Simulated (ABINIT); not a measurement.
# SiF4 (P1) in ABINIT: convergence with k mesh

Aim: find how far k mesh must go before the results for SiF4 settle, at PBEsol. This setting moves, with any that are tied to it; all else stays.

All numbers are computed with ABINIT 10.8.3 (patched build); they aren't measurements. Logs are shortened: lines on timing, memory, paths and dates and some standing lists are left out, and cuts for length are marked. The log counts tension as positive stress, the text compression.

### 1 The cell of the first run

The typed cell holds 5 atoms: a = 4.656 Å, b = 4.670 Å, c = 4.642 Å, α = 109.41°, β = 110.07°, γ = 108.49°.

The cell isn't the ideal one: all atoms moved at random.

### 2 With k mesh 1 × 1 × 1

Input file run.abi:

```
# Pseudopotentials
pp_dirpath "./"
pseudos "Si.GGA_PBE-JTH.xml, F.GGA_PBE-JTH.xml"

# Structure
acell 3*1.0 Angstrom
rprim
    -2.6752555000     2.6703588900     2.7187645600
     2.7023712800    -2.6554474000     2.7309688500
     2.6780091300     2.6582010300    -2.7038530800
ntypat 2
znucl 14 9
natom 5
typat 1 2 2 2 2
xred
     0.0258880000     0.0230090000     0.9920830000
     0.3178030000     0.3278190000     0.3264870000
     0.6413970000     0.9981290000     1.0088990000
     1.0047740000     0.9466150000     0.6437620000
     0.0124090000     0.7157460000     0.0651560000
chkprim 0
chksymtnons 0
tolsym 1.0e-6

# Plane-wave basis
ecut 23.0
pawecutdg 45.0
pawxcdev 0
pawovlp 30

# k points
kptopt 1
ngkpt 1 1 1
nshiftk 1
shiftk 0.0 0.0 0.0

# Exchange and correlation
ixc -116133

# Bands and occupations
nband 20
occopt 3
tsmear 0.1 eV

# SCF cycle
nstep 100
tolvrs 1.0e-9

# Output
iomode 3
prtwf 0
prtden 0
prteig 0
prtebands 0
enunit 1
```

Potentials or basis: JTH PAW PBE v2.0.

The run is started by

```
$ abinit run.abi > log 2>&1
```

Wall time 20 s (1 thread of Arm Neoverse V2, shared host); peak memory 0.12 GiB.

Results (log left out):

```
Free energy            : -2760.1884 eV
Pressure               : 4.4 GPa
Largest force          : 7.652 eV/Å
Band gap on the k mesh : 6.67 eV, direct
```

### 3 With k mesh 2 × 2 × 2

Changes to run.abi since step 2:

```diff
@@ -32,3 +32,3 @@
 kptopt 1
-ngkpt 1 1 1
+ngkpt 2 2 2
 nshiftk 1
```

Potentials or basis: JTH PAW PBE v2.0.

The run is started by

```
$ mpirun --bind-to none -np 4 abinit run.abi > log 2>&1
```

Run time: 12 s. Hardware: 4 MPI ranks of Arm Neoverse V2, shared host; peak memory 0.44 GiB.

It converged, with:

```yaml
Free_energy: -2760.4958 eV
Pressure: 4.0 GPa
Largest_force: 7.566 eV/Å
Band_gap_on_the_k_mesh: 6.48 eV, indirect (least direct gap 6.70 eV)
```

### 4 With k mesh 3 × 3 × 3

Changes to run.abi since step 3:

```diff
@@ -32,3 +32,3 @@
 kptopt 1
-ngkpt 2 2 2
+ngkpt 3 3 3
 nshiftk 1
```

The run is started by

```
$ mpirun --bind-to none -np 4 abinit run.abi > log 2>&1
```

Run time: 20 s. Hardware: 4 MPI ranks of Arm Neoverse V2, shared host; peak memory 0.44 GiB.

It converged, with:

```yaml
Free_energy: -2760.5014 eV
Pressure: 4.0 GPa
Largest_force: 7.561 eV/Å
Band_gap_on_the_k_mesh: 6.55 eV, indirect (least direct gap 6.70 eV)
```

### 5 With k mesh 4 × 4 × 4

Changes to run.abi since step 4:

```diff
@@ -32,3 +32,3 @@
 kptopt 1
-ngkpt 3 3 3
+ngkpt 4 4 4
 nshiftk 1
```

The run is started by

```
$ mpirun --bind-to none -np 4 abinit run.abi > log 2>&1
```

Wall time 31 s (4 MPI ranks of Arm Neoverse V2, shared host); peak memory 0.48 GiB.

It converged, with:

```yaml
Free_energy: -2760.5014 eV
Pressure: 4.0 GPa
Largest_force: 7.561 eV/Å
Band_gap_on_the_k_mesh: 6.48 eV, indirect (least direct gap 6.70 eV)
```

### 6 With k mesh 5 × 5 × 5

Changes to run.abi since step 5:

```diff
@@ -32,3 +32,3 @@
 kptopt 1
-ngkpt 4 4 4
+ngkpt 5 5 5
 nshiftk 1
```

Potentials or basis: JTH PAW PBE v2.0.

The run is started by

```
$ mpirun --bind-to none -np 4 abinit run.abi > log 2>&1
```

Wall time 49 s (4 MPI ranks of Arm Neoverse V2, shared host); peak memory 0.52 GiB.

It converged, with:

```
Free energy            : -2760.5014 eV
Pressure               : 4.0 GPa
Largest force          : 7.561 eV/Å
Band gap on the k mesh : 6.51 eV, indirect (least direct gap 6.70 eV)
```

### 7 With k mesh 6 × 6 × 6

Changes to run.abi since step 6:

```diff
@@ -32,3 +32,3 @@
 kptopt 1
-ngkpt 5 5 5
+ngkpt 6 6 6
 nshiftk 1
```

The run is started by

```
$ mpirun --bind-to none -np 4 abinit run.abi > log 2>&1
```

Run time: 79 s. Hardware: 4 MPI ranks of Arm Neoverse V2, shared host; peak memory 0.56 GiB.

The run converged. Its results:

| Property | Result |
| --- | --- |
| Free energy | -2760.5014 eV |
| Pressure | 4.0 GPa |
| Largest force | 7.561 eV/Å |
| Band gap on the k mesh | 6.48 eV, indirect (least direct gap 6.70 eV) |

### 8 With k mesh 8 × 8 × 8

Changes to run.abi since step 7:

```diff
@@ -32,3 +32,3 @@
 kptopt 1
-ngkpt 6 6 6
+ngkpt 8 8 8
 nshiftk 1
```

The run is started by

```
$ mpirun --bind-to none -np 4 abinit run.abi > log 2>&1
```

Run time: 3 min. Hardware: 4 MPI ranks of Arm Neoverse V2, shared host; peak memory 0.72 GiB.

The run converged. Its results:

```
Free energy            : -2760.5014 eV
Pressure               : 4.0 GPa
Largest force          : 7.561 eV/Å
Band gap on the k mesh : 6.48 eV, indirect (least direct gap 6.70 eV)
```

### 9 With k mesh 9 × 9 × 9

Changes to run.abi since step 8:

```diff
@@ -32,3 +32,3 @@
 kptopt 1
-ngkpt 8 8 8
+ngkpt 9 9 9
 nshiftk 1
```

Potentials or basis: JTH PAW PBE v2.0.

The run is started by

```
$ mpirun --bind-to none -np 4 abinit run.abi > log 2>&1
```

run.abo:

```text
.Version 10.8.3 of ABINIT
 Symmetries : space group P1 (#  1); Bravais aP (primitive triclinic)
================================================================================
 Values of the parameters that define the memory need of the present run
     intxc =       0    ionmov =       0      iscf =      17    lmnmax =       8
     lnmax =       4     mgfft =      40  mpssoang =       2    mqgrid =    3001
     natom =       5  nloc_mem =       2    nspden =       1   nspinor =       1
    nsppol =       1      nsym =       1    n1xccc =       1    ntypat =       2
    occopt =       3   xclevel =       2
       mpw =        2797          nfft =       64000          nkpt =         365
Pmy_natom=         2
 PAW method is used; the additional fine FFT grid is defined by:
   mgfftf=        54    nfftf =    157464
================================================================================
================================================================================

--------------------------------------------------------------------------------
------------- Echo of variables that govern the present computation ------------
--------------------------------------------------------------------------------
 -outvars: echo values of preprocessed input variables --------
            acell      1.8897261259E+00  1.8897261259E+00  1.8897261259E+00 Bohr
              amu      2.80855000E+01  1.89984032E+01
          chkprim           0
      chksymtnons           0
             ecut      2.30000000E+01 Hartree
           enunit           1
                       outvar_i_n : Printing only first  50 k-points.
              ixc     -116133
                       outvar_i_n : Printing only first  50 k-points.
         kptrlatt        9    0    0      0    9    0      0    0    9
          kptrlen      7.89497532E+01
            natom           5
            nband          20
            ngfft          40      40      40
          ngfftdg          54      54      54
             nkpt         365
            nstep         100
             nsym           1
           ntypat           2
                       prtocc : prtvol=0, do not print more k-points.
           occopt           3
        pawecutdg      4.50000000E+01 Hartree
          pawovlp      3.0000000000E+01
         pawxcdev           0
           prtden           0
        prtebands           0
           prteig           0
            prtwf           0
            rprim     -2.6752555000E+00  2.6703588900E+00  2.7187645600E+00
                       2.7023712800E+00 -2.6554474000E+00  2.7309688500E+00
                       2.6780091300E+00  2.6582010300E+00 -2.7038530800E+00
          spgroup           1
           tolsym      1.00000000E-06
           tolvrs      1.00000000E-09
           tsmear      3.67493222E-03 Hartree
            typat      1  2  2  2  2
           useylm           1
                       outvars : Printing only first  50 k-points.
           xangst      2.6497291781E+00  2.6451871142E+00 -2.5492264360E+00
                       9.1001959380E-01  8.4601003478E-01  8.7652213037E-01
                       3.6832550246E+00  1.7441374840E+00  1.7417519712E+00
                       1.5940785330E+00  1.8806696543E+00  3.5762821535E+00
                       2.0755025515E+00 -1.6942916250E+00  1.8122449287E+00
            xcart      5.0072624545E+00  4.9986791975E+00 -4.8173397969E+00
                       1.7196878015E+00  1.5987272655E+00  1.6563867697E+00
                       6.9603432485E+00  3.2959421707E+00  3.2914342049E+00
                       3.0123718506E+00  3.5539505799E+00  6.7581938190E+00
                       3.9221313961E+00 -3.2017471486E+00  3.4246465882E+00
             xred      2.5888000000E-02  2.3009000000E-02  9.9208300000E-01
                       3.1780300000E-01  3.2781900000E-01  3.2648700000E-01
                       6.4139700000E-01  9.9812900000E-01  1.0088990000E+00
                       1.0047740000E+00  9.4661500000E-01  6.4376200000E-01
                       1.2409000000E-02  7.1574600000E-01  6.5156000000E-02
            znucl       14.00000    9.00000

[... 140 lines left out ...]
    1       1.030016234149      0.412126789557     -0.630843689028
    2      -0.233470378623     -0.418129691654     -0.202997836081
    3      -0.603029955792      0.038121802071      0.356832892027
    4      -0.090427720648     -0.164689362775      0.394798627316
    5      -0.098719985370      0.133135089881      0.073907662768

 cartesian coordinates (angstrom) at end:
    1      2.64972917811531     2.64518711416321    -2.54922643596671
    2      0.91001959379813     0.84601003477968     0.87652213036987
    3      3.68325502464949     1.74413748402070     1.74175197121305
    4      1.59407853300726     1.88066965426472     3.57628215346523
    5      2.07550255154966    -1.69429162498371     1.81224492865666

 cartesian forces (hartree/bohr) at end:
    1      0.02208468381121    -0.03933961144482    -0.13994067765328
    2      0.06059834697660     0.04305987980070     0.06294779774137
    3     -0.03928721878916     0.02423776542013     0.05507837688052
    4     -0.02289495207215    -0.03036340678368     0.02506504110955
    5     -0.02050085992650     0.00240537300767    -0.00315053807816
 frms,max,avg= 5.0847760E-02 1.3994068E-01   1.527E-04  7.833E-05 -9.677E-05 h/b

 cartesian forces (eV/Angstrom) at end:
    1      1.13564010190361    -2.02292415557960    -7.19603897384990
    2      3.11609228929760     2.21422804613587     3.23690590513800
    3     -2.02023001690360     1.24635600975425     2.83224401435731
    4     -1.17730577111954    -1.56134915350057     1.28889623610641
    5     -1.05419660317807     0.12368925319004    -0.16200718175183
 frms,max,avg= 2.6146970E+00 7.1960390E+00   7.850E-03  4.028E-03 -4.976E-03 e/A
 length scales=  1.889726125908  1.889726125908  1.889726125908 bohr
              =  1.000000000000  1.000000000000  1.000000000000 angstroms
 Fermi (or HOMO) energy (eV) =  -0.95772   Average Vxc (eV)=  -7.83266
 Eigenvalues (   eV  ) for nkpt= 365  k points:
 kpt#   1, nband= 20, wtk=  0.00137, kpt=  0.0000  0.0000  0.0000 (reduced coord)
 -26.56530  -25.83274  -24.53343  -23.04901   -9.38483   -8.23912   -7.72051   -7.68301
  -6.35319   -6.15928   -5.95143   -5.32458   -4.73055   -4.67660   -3.94693   -3.77509
   2.92964    8.04509    8.81141    9.49542
 prteigrs : prtvol=0 or 1, do not print more k-points.

--- !EnergyTerms
iteration_state     : {dtset: 1, }
comment             : Components of total free energy in Hartree
kinetic             :  4.02012133353912E+01
hartree             :  4.12998941697742E+01
xc                  : -1.57633437115642E+01
Ewald energy        : -5.39579117172902E+01
psp_core            :  1.67492879898772E+00
local_psp           : -1.19325327028217E+02
PAW spherical_terms :  4.42398955354469E+00
internal            : -1.01446556599374E+02
'-kT*entropy'       : -3.63746416534894E-13
total_energy        : -1.01446556599374E+02
total_energy_eV     : -2.76050143495035E+03
...

--- !EnergyTermsDC
iteration_state     : {dtset: 1, }
comment             : '"Double-counting" decomposition of free energy'
band_energy         : -1.27947627683567E+01
Ewald energy        : -5.39579117172902E+01
psp_core            :  1.67492879898772E+00
xc_dc               : -3.78696472190317E+01
PAW spherical_terms :  1.50083735528113E+00
internal            : -1.01446555550410E+02
'-kT*entropy'       : -3.63746416534894E-13
total_energy_dc     : -1.01446555550410E+02
total_energy_dc_eV  : -2.76050140640658E+03
...

--- !EnergyTermsWithPAWCore
iteration_state     : {dtset: 1, }
comment             : 'Components of total free energy, including PAW core contributions'
Total energy        : -6.88119674886881E+02
Total energy DC     : -6.88119673837917E+02
Total energy (eV)   : -1.87246902568058E+04
Total energy DC (eV): -1.87246902282620E+04
...

 Cartesian components of stress tensor (hartree/bohr^3)
  sigma(1 1)= -2.16479494E-04  sigma(3 2)=  8.64665161E-05
  sigma(2 2)= -1.69174088E-04  sigma(3 1)= -3.04446413E-04
  sigma(3 3)= -2.02009069E-05  sigma(2 1)= -3.71034423E-04

-Cartesian components of stress tensor (GPa)         [Pressure=  3.9802E+00 GPa]
- sigma(1 1)= -6.36904660E+00  sigma(3 2)=  2.54393273E+00
- sigma(2 2)= -4.97727352E+00  sigma(3 1)= -8.95712270E+00
- sigma(3 3)= -5.94331201E-01  sigma(2 1)= -1.09162096E+01

== END DATASET(S) ==============================================================
================================================================================

 -outvars: echo values of variables after computation  --------
            acell      1.8897261259E+00  1.8897261259E+00  1.8897261259E+00 Bohr
           etotal     -1.0144655555E+02
            fcart      2.2084683811E-02 -3.9339611445E-02 -1.3994067765E-01
                       6.0598346977E-02  4.3059879801E-02  6.2947797741E-02
                      -3.9287218789E-02  2.4237765420E-02  5.5078376881E-02
                      -2.2894952072E-02 -3.0363406784E-02  2.5065041110E-02
                      -2.0500859926E-02  2.4053730077E-03 -3.1505380782E-03
            rprim     -2.6752555000E+00  2.6703588900E+00  2.7187645600E+00
                       2.7023712800E+00 -2.6554474000E+00  2.7309688500E+00
                       2.6780091300E+00  2.6582010300E+00 -2.7038530800E+00
           strten     -2.1647949372E-04 -1.6917408842E-04 -2.0200906918E-05
                       8.6466516139E-05 -3.0444641256E-04 -3.7103442339E-04
           xangst      2.6497291781E+00  2.6451871142E+00 -2.5492264360E+00
                       9.1001959380E-01  8.4601003478E-01  8.7652213037E-01
                       3.6832550246E+00  1.7441374840E+00  1.7417519712E+00
                       1.5940785330E+00  1.8806696543E+00  3.5762821535E+00
                       2.0755025515E+00 -1.6942916250E+00  1.8122449287E+00
             xred      2.5888000000E-02  2.3009000000E-02  9.9208300000E-01
                       3.1780300000E-01  3.2781900000E-01  3.2648700000E-01
                       6.4139700000E-01  9.9812900000E-01  1.0088990000E+00
                       1.0047740000E+00  9.4661500000E-01  6.4376200000E-01
                       1.2409000000E-02  7.1574600000E-01  6.5156000000E-02
 Calculation completed.
```

Wall time 3.9 min (4 MPI ranks of Arm Neoverse V2, shared host); peak memory 0.88 GiB.

What came out:

* Free energy: -2760.5014 eV
* Pressure: 4.0 GPa
* Largest force: 7.561 eV/Å
* Band gap on the k mesh: 6.49 eV, indirect (least direct gap 6.70 eV)

### 10 Result

```
   k mesh  energy less the tightest run, at zero smearing (meV/atom)  pressure (GPa)  largest force (eV/Å)  gap on the mesh (eV)  SCF cycles  CPU time (s)
1 × 1 × 1                                                      62.60            4.41                 7.652                 6.668          16            20
2 × 2 × 2                                                       1.12            4.01                 7.566                 6.479          15            47
3 × 3 × 3                                                       0.01            3.98                 7.561                 6.548          16            78
4 × 4 × 4                                                       0.01            3.98                 7.561                 6.481          16           120
5 × 5 × 5                                                       0.00            3.98                 7.561                 6.507          16           200
6 × 6 × 6                                                       0.00            3.98                 7.561                 6.481          16           320
8 × 8 × 8                                                       0.00            3.98                 7.561                 6.481          16           710
9 × 9 × 9                                                       0.00            3.98                 7.561                 6.490          16           950
```

Against the tightest run, the energy stays within 1 meV/atom from 3 × 3 × 3 on; the pressure stays within 0.1 GPa from 2 × 2 × 2 on; the largest force stays within 0.005 eV/Å from 3 × 3 × 3 on; the gap on the mesh stays within 0.01 eV from 6 × 6 × 6 on. Meshes of other sizes hit other points, so gaps and Fermi surfaces needn't settle smoothly. The tightest run that finished is the yardstick and may itself not be fully converged.

Caveats: the atomic spheres overlap; the PAW data sets were made with another functional, which shifts forces and pressure a little; an odd mesh through Γ misses points on the zone boundary, where band edges often lie.
